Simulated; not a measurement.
# AlP (F-43m): Born charges and dielectric tensor with PBEsol

Aim: the Born charges and dielectric tensor of AlP with PBEsol.

Program: an electronic-structure code. These are calculated values, not measurements. Logs are shortened: lines on timing, memory, paths and dates and some standing lists are left out, and cuts for length are marked.

**The experiment to reproduce.**

From a printed reference work, data compilation, for a bulk crystal of AlP at 4.2 K: band gap 2.505 eV (indirect).

A printed reference work, textbook reports, for a bulk crystal of AlP: high-frequency dielectric constant 7.56.

The runs below are set against these values where they give the same quantity.

## (1) The structure

The structure is cubic, space group F-43m (No. 216). Conventional cell: a = 5.451 Å, b = 5.451 Å, c = 5.451 Å, α = 90.00°, β = 90.00°, γ = 90.00°. P (site symmetry -43m) has 4 Al at 2.36 Å as nearest neighbours. Around Al (site symmetry -43m) lie 4 P at 2.36 Å.

## (2) Born charges and dielectric tensor, PBEsol

File input.yaml:

```yaml
crystal:
  lattice:
    - [0.0, 2.7255, 2.7255]
    - [2.7255, 0.0, 2.7255]
    - [2.7255, 2.7255, 0.0]
  atoms:
    - { symbol: P, position: [0.75, 0.75, 0.75] }
    - { symbol: Al, position: [0.0, 0.0, 0.0] }
kpoints:
  mp_grid: { grid: [8, 8, 8] }
scf:
  occupations: { method: fixed }
hamiltonian:
  xc: pbesol
  pseudopotentials: { kind: all_electron, datasets: crystal }
output: {}
dielectric: {}
```

Potentials or basis: all-electron PAW datasets made for the crystal.

Command:

```console
dft run input.yaml --threads 1 --pin off --max-ram 3072MiB --backend cpu --events-out ev --progress --plain --runs-dir out
```

The log of the run:

```text
Warning: RAYON_NUM_THREADS=1 ignored (pool sized by the plan → 1); use --threads N
hamiltonian.pseudopotentials.datasets: crystal makes datasets for this crystal and solves the spheres of its atoms anew in each pass: cutoff 200.0 eV, the density's 1000.0 eV; for an error of 0.50 meV an atom under PBE, 1.0 meV for the cell; an energy difference from a run of another recipe may be off by several times the error for the cell, under r2SCAN by more, where some 0.1 meV an atom stays at smaller errors; in a run that uses the all-electron wave functions in the spheres, carries its plane waves along with the cell (elastic.basis: deformed) or is on a recipe of such a run or, without exact exchange, of a hybrid, they include no finite-basis correction of the energy (for plane waves above the cutoff): energies differ from those of runs with it by up to 1.1 meV an atom at a dataset_error of 0.2 meV (4 under r2SCAN), and by more at a larger error or with an open f shell (one dataset_recipe, of a run without it, keeps both alike, but for a hybrid, which always has it); Al in spheres of 1.111 Å, 3 of its electrons in bands, 8 on its site; P in spheres of 1.244 Å, 5 of its electrons in bands; only band paths and densities of states list, in semicore columns, the levels of the semicore shells that are solved separately: 2s of Al, 2p of Al
Engine: dft, aarch64-unknown-linux-gnu
Pseudopotentials: kind: all_electron
Pseudopotential: P, paw, valence charge 5, recommended cutoff 200 eV (normal), crystal/all_electron/pbesol/scalar/gaussian/P, Koelling and Harmon's equation, gaussian nucleus
Pseudopotential: Al, paw, valence charge 11, recommended cutoff 200 eV (normal), crystal/all_electron/pbesol/scalar/gaussian/Al, Koelling and Harmon's equation, gaussian nucleus
Functional definition: PBEsol
  exchange = pbesol_x
  correlation = pbesol_c
davidson cushion auto → on  (no smearing: the cushion is to keep the highest requested band from converging to the state above it; pin scf.eigensolver.cushion to override)
Crystal: 2 atoms, lattice volume = 40.492 Å³
Basis set: ecut = 200 eV, 259 PW (Γ), exchange–correlation on 40×40×40 points (8 copies of the dense FFT grid, shifted against one another)
Bands: 8, of which v1, the nominal top of the filled ones, is band 4 counted from 1 (3 counted from 0)
Symmetry: 24 space group operations
k-points: 95 of 512 (irreducible under 4 space group operations, time reversal used)
Non-local potential: P, projectors of the file, l = 0: 1, l = 1: 1
Non-local potential: Al, projectors of the file, l = 0: 1, l = 1: 1
PAW form: soft (Blöchl's): semilocal exchange-correlation on the pseudo side does not see the compensation charge
PAW one-centre angular grid: P, 110 points (default); XC on its mesh's 1959 points in the sphere
PAW one-centre angular grid: Al, 110 points (default); XC on its mesh's 1933 points in the sphere
Initial density: superposition of atomic densities (neutral atoms: chi_scale 0, normalization atom)
Initial wavefunctions: pseudopotential atomic-orbital guess
Functional: x = pbesol(κ = 0.804, μ = 0.12345679012345678), c = pbesol(β = 0.046)
iter 1 solved again at ethr=1.49e-2 eV; its pass at ethr=1.00e-1 eV (dr2=1.19e0 eV) is discarded
SCF iter   1: F=—  HF=-15889.358811 eV  |F-HF|=—  |Δ(HF+E_count)|=         —  Δρ=4.67e-2  dr2=1.21e0  ethr=1.49e-2  ⟨swp⟩=2.6  Hψ=5155  notcnv=0
preconditioner: auto → none  [insulator: Δε(μ)=2.118 eV  Ē_g=10.295 eV  n_scr=8 (ndim 8)  ℏωp=16.5 eV  f_vac=0.000  ε∞_Penn≈3.6]
iter 2 solved again at ethr=1.07e-3 eV; its pass at ethr=1.49e-2 eV (dr2=8.53e-2 eV) is discarded
SCF iter   2: F=—  HF=-15889.068215 eV  |F-HF|=—  |Δ(HF+E_count)|=   2.91e-1  Δρ=1.80e-2  dr2=8.81e-2  ethr=1.07e-3  ⟨swp⟩=2.0  Hψ=3803  notcnv=0
SCF iter   3: F=—  HF=-15889.072354 eV  |F-HF|=—  |Δ(HF+E_count)|=   4.14e-3  Δρ=5.36e-3  dr2=9.62e-3  ethr=1.07e-3  ⟨swp⟩=2.0  Hψ=1900  notcnv=0
SCF iter   4: F=—  HF=-15889.074552 eV  |F-HF|=—  |Δ(HF+E_count)|=   2.20e-3  Δρ=5.67e-4  dr2=1.09e-4  ethr=1.20e-4  ⟨swp⟩=2.0  Hψ=2376  notcnv=0
SCF iter   5: F=—  HF=-15889.074780 eV  |F-HF|=—  |Δ(HF+E_count)|=   2.29e-4  Δρ=9.59e-5  dr2=1.78e-6  ethr=1.36e-6  ⟨swp⟩=3.0  Hψ=2572  notcnv=0
SCF iter   6: F=—  HF=-15889.074791 eV  |F-HF|=—  |Δ(HF+E_count)|=   1.03e-5  Δρ=2.14e-5  dr2=1.86e-7  ethr=2.22e-8  ⟨swp⟩=3.0  Hψ=2966  notcnv=0
SCF iter   7: F=—  HF=-15889.074791 eV  |F-HF|=—  |Δ(HF+E_count)|=   1.21e-7  Δρ=3.82e-6  dr2=6.87e-9  ethr=2.33e-9  ⟨swp⟩=2.1  Hψ=1908  notcnv=0
SCF iter   8: F=—  HF=-15889.074791 eV  |F-HF|=—  |Δ(HF+E_count)|=   2.38e-9  Δρ=6.76e-7  dr2=3.12e-10  ethr=8.59e-11  ⟨swp⟩=3.0  Hψ=2492  notcnv=0
SCF iter   9: F=-15889.074791 eV  HF=-15889.074791 eV  |F-HF|=3.64e-12  |Δ(HF+E_count)|=  1.87e-10  Δρ=9.26e-8  dr2=6.01e-12  ethr=3.90e-12  ⟨swp⟩=2.7  Hψ=1988  notcnv=0  defer=4
SCF 1 converged in 9 iterations: F = -15889.074791 eV  dr2 = 6.01e-12
the response reads at least the filled bands of the reference SCF and the lowest empty band at each k-point, and that SCF's band table does not vouch for those bands. The notice of the band table in this run's record says why
DFPT response loops at Γ: preconditioner auto → none (the input reference at scf.mixing.eps_inf says where Resta's filter doesn't serve); β = 0.50; Broyden in place of MSR1
WARN: field response: the 8×8×8 k-mesh looks too coarse for the field response at k = (0.0000, 0.0000, 0.0000), direct gap 3.235 eV: take ε∞, Z* and everything formed from them as unconverged in the mesh. The response there varies over an interband length of 2.34 Å as this mesh's differences read it, which a coarse mesh reads short; the mesh's real-space period, 30.8 Å, is under 14 times that, 32.8 Å: points inside a basis were not begun: none includes the bands' part inside the spheres of datasets made for the crystal; else type a denser kpoints.mp_grid, and compare
SCF converged after 9 iterations
Free energy (F): -15889.074791 eV
Harris-Foulkes:  -15889.074791 eV  (|F-HF|=3.64e-12)
Internal energy: -15889.074791 eV  (E = F + TS)
E sigma→0 (E₀):  -15889.074791 eV
Past the cutoff: waves up to 1.5 times it would add -0.000256 eV an atom, which no energy here includes
By the cutoff:   a pressure is off by up to 0.016 GPa (6 times that energy over an atom's volume, and 0.004 GPa: a bound that held against runs at twice the plane waves)
Past the cutoffs: a stress includes 0.0016 GPa for waves and charges beyond them
In the spheres:  the bands' charges fall short by 7.2e-7 e at most (sound up to 1e-3), those of shells solved beside the bands by 9.2e-8 e (sound up to 5e-4)
Fermi energy:    6.290690 eV
--- Per-component energies (eV) ---
  E_band       = 14.506578
  E_kinetic    = 90.756004
  E_local      = -1229.788705  (includes V_loc(G=0)·N_el)
  E_nonlocal   = 11.908143
  E_hartree    = 565.049464
  E_xc         = -78.385577
  E_vxc        = -100.589803  (∫ρ·V_xc dr)
  E_paw        = -17210.348445  (= ΣΔE_a)
  E_vpaw       = -2850.273812  (= ΣTr[D̂ρ^β])
  E_ewald      = -1000.661531
  E_smearing   = -0.000000  (= −TS)
  E_closure    = 2962.395856  (closes the sum)
  Σ components = -15889.074791   (vs F -15889.074791, Δ=0.00e0)
  The terms above E_closure are by the made datasets' own strengths, without shells solved beside the bands.
--- Band table (eV; the first three rows and the last of 95) ---
  k-point 0: bands = ["-5.2657", "6.2907", "6.2907", "6.2907", "9.5255", "10.7997", "10.7997", "10.7997"]
  k-point 1: bands = ["-5.0911", "5.0469", "6.1401", "6.1401", "9.9417", "11.0858", "11.0858", "11.3279"]
  k-point 2: bands = ["-4.5990", "3.0749", "5.8424", "5.8424", "9.5511", "11.3852", "11.3852", "13.1568"]
  k-point 94: bands = ["-2.8299", "1.3381", "3.0504", "3.4119", "10.5105", "12.2135", "12.3289", "12.5982"]
--- Dielectric response (ions clamped): 1 representative field direction + reference, on 95 of 512 k-points (Σ response iterations 10) ---
  k mesh reduced under 4 symmetry operations, with k and −k counted as one. Each operation leaves every solved perturbation unchanged. A smaller set is not considered because the run solves the response to a homogeneous field
  ε∞ (high-frequency dielectric tensor):
        8.221226     0.000000    -0.000000
       -0.000000     8.221226     0.000000
        0.000000     0.000000     8.221226
  Born effective charges Z* (e; rows j = field, columns β = displacement):
    site 0:
        -2.22454   -0.00000    0.00000
        -0.00000   -2.22454   -0.00000
        -0.00000    0.00000   -2.22454
    site 1:
         2.22454    0.00000   -0.00000
         0.00000    2.22454    0.00000
         0.00000   -0.00000    2.22454
  Z* charge neutrality: 5.724e-5 e pre-enforcement
  k-mesh period / interband length: 30.8 Å / 2.34 Å = 13.18 at k = (0.0000, 0.0000, 0.0000), direct gap 3.235 eV — UNDER 14: by this measure the k-mesh is too coarse for the response
```

It took 28 s on 1 thread of Arm Neoverse V1, shared host; peak memory 0.63 GiB.

Results:

* Free energy: -15889.0748 eV
* Band gap on the k mesh: 1.43 eV, indirect (least direct gap 3.23 eV)
* Electronic dielectric tensor (diagonal): 8.22
* Born charges (mean of the diagonal): P -2.22; Al +2.22 e

Levels at points of the mesh, in eV from the valence-band top:
```
             k point  band 1  band 2  band 3  band 4  band 5  band 6  band 7  band 8
  (0.00, 0.00, 0.00)  -11.56    0.00    0.00    0.00    3.23    4.51    4.51    4.51
 (0.00, 0.00, -0.50)   -9.85   -5.60   -0.77   -0.77    2.75    4.74    4.74    8.10
(0.00, -0.50, -0.50)   -9.17   -5.36   -2.13   -2.13    1.43    2.37   11.03   11.03
 (-0.50, 0.00, 0.00)   -9.85   -5.60   -0.77   -0.77    2.75    4.74    4.74    8.10
(-0.50, 0.00, -0.50)   -9.17   -5.36   -2.13   -2.13    1.43    2.37   11.03   11.03
```

Electronic dielectric tensor:
```
8.22 0.00 0.00
0.00 8.22 0.00
0.00 0.00 8.22
```

Born effective charge tensors (e):
atom 1, P
```
-2.22  0.00  0.00
 0.00 -2.22  0.00
 0.00  0.00 -2.22
```
atom 2, Al
```
2.22 0.00 0.00
0.00 2.22 0.00
0.00 0.00 2.22
```

Caveat: the program warned that the printed levels may be off, so bands, gaps and densities of states are rough.

## (3) Comparison with measurements

Step 2. Against the measured gap of AlP, 2.505 eV (indirect; 4.2 K; a printed reference work, data compilation), the calculated 1.43 eV is off by -1.07 eV. The value is that of PBEsol on a finite k mesh, which can miss the band edges, without temperature or zero-point motion. Semilocal functionals fall short of measured gaps as a rule. Against the measured high-frequency dielectric constant of AlP, 7.56 (a printed reference work, textbook), the calculated 8.22 is off by +8.7 %.
